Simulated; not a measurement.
Relaxed structure of CH2F2 on the (110) surface of GaAs, one molecule per 45.6 Å² (the molecule's atoms stand last):

```xyz
21
Lattice="8.0267 0.0000 0.0000 0.0000 5.6757 0.0000 0.0000 0.0000 25.7917" Properties=species:S:1:pos:R:3 pbc="T T T"
Ga    2.0067    2.8379    8.0000
Ga    6.0200    2.8379    8.0000
As    4.0134    1.4189    8.0000
As    0.0000    1.4189    8.0000
Ga    4.0134    0.0000   10.0067
Ga    0.0000    0.0000   10.0067
As    6.0200    4.2568   10.0067
As    2.0067    4.2568   10.0067
Ga    6.0133    2.8715   12.1401
Ga    2.0059    2.8664   12.1373
As   -0.0041    1.4585   12.0225
As    4.0103    1.4507   12.0231
Ga    0.0134   -0.3392   13.6385
Ga    3.9942   -0.3197   13.6802
As    1.9990    4.0918   14.2894
As    6.0232    4.1304   14.2792
F     5.0873    0.4897   17.5948
C     4.8779    1.5018   16.7025
F     3.8122    1.1355   15.8884
H     5.7652    1.6283   16.0667
H     4.5845    2.4138   17.2396
```

Level of theory: DFT PBE+D3(BJ), scalar-relativistic, plane waves, PAW. Cutoff 420 eV; k points 2×3×1 on the computed 21-atom cell (Γ-centred); Gaussian smearing, width 0.05 eV; no spin polarisation. The cell repeats along c with a dipole correction in the vacuum.

The slab and the molecular layer are also computed alone at these places.

Problem. How does the adsorption energy per molecule split into interaction and deformation?

Solution. E_ads = -0.288 eV: interaction of the rigid parts -0.273 eV, deformation of the slab +0.008 eV, deformation of the molecule with its lateral interactions -0.024 eV.

Problem. How much charge moves across the plane at z = 15.09 Å, midway between slab and molecule?

Solution. About 0.01 electrons a cell move down to the slab; half the integral of |Δρ| is 0.14 e.

Problem. How does the density difference (whole less rigid parts, positive where electrons gather), summed over the plane, run along c?

Solution.
| z (Å) | Δρ (e/Å) |
| --- | --- |
| 6.02 | 0.000 |
| 6.16 | 0.000 |
| 6.45 | 0.001 |
| 6.59 | 0.001 |
| 6.88 | 0.001 |
| 7.02 | 0.001 |
| 7.31 | 0.001 |
| 7.45 | 0.000 |
| 7.59 | -0.001 |
| 7.88 | -0.003 |
| 8.02 | -0.003 |
| 8.31 | -0.002 |
| 8.45 | -0.001 |
| 8.60 | 0.000 |
| 8.88 | 0.002 |
| 9.03 | 0.002 |
| 9.31 | 0.002 |
| 9.46 | 0.001 |
| 9.74 | -0.001 |
| 9.89 | -0.001 |
| 10.03 | -0.001 |
| 10.32 | -0.002 |
| 10.46 | -0.001 |
| 10.75 | 0.002 |
| 10.89 | 0.004 |
| 11.18 | 0.006 |
| 11.32 | 0.005 |
| 11.46 | 0.003 |
| 11.75 | -0.003 |
| 11.89 | -0.004 |
| 12.18 | -0.004 |
| 12.32 | -0.003 |
| 12.47 | -0.002 |
| 12.75 | 0.005 |
| 12.90 | 0.008 |
| 13.18 | 0.009 |
| 13.33 | 0.007 |
| 13.61 | 0.006 |
| 13.76 | 0.005 |
| 13.90 | 0.000 |
| 14.19 | -0.011 |
| 14.33 | -0.010 |
| 14.62 | 0.001 |
| 14.76 | 0.011 |
| 14.90 | 0.023 |
| 15.19 | 0.037 |
| 15.33 | 0.033 |
| 15.62 | 0.002 |
| 15.76 | 0.000 |
| 16.05 | -0.003 |
| 16.19 | -0.019 |
| 16.33 | -0.025 |
| 16.62 | -0.018 |
| 16.76 | -0.012 |
| 17.05 | -0.008 |
| 17.19 | -0.010 |
| 17.48 | -0.010 |
| 17.62 | -0.008 |
| 17.77 | -0.007 |
| 18.05 | -0.006 |
| 18.20 | -0.005 |
| 18.48 | -0.003 |
| 18.63 | -0.002 |
| 18.77 | -0.001 |
| 19.06 | -0.001 |
| 19.20 | 0.000 |
| 19.49 | 0.000 |
| 19.63 | 0.000 |
| 19.92 | 0.000 |
| 20.06 | 0.000 |

Wall time of the runs, where recorded: PBE+D3(BJ) cell relaxation (2 atoms), 5.2 s; PBE+D3(BJ) single point (3 runs, 5 to 21 atoms), 3.3 to 21 s each; PBE+D3(BJ) relaxation (5 runs, 5 to 21 atoms), 15 s to 13 min each. They ran on 4 threads of various Arm Neoverse and Intel Xeon processors. Launch command of the longest: `dft run input.yaml --threads 4 --pin off --max-ram 10240MiB --backend cpu --events-out ev --progress --plain --runs-dir out`. The times give a sense of scale, and aren't a controlled comparison. The hosts were shared, and the program was a development build.
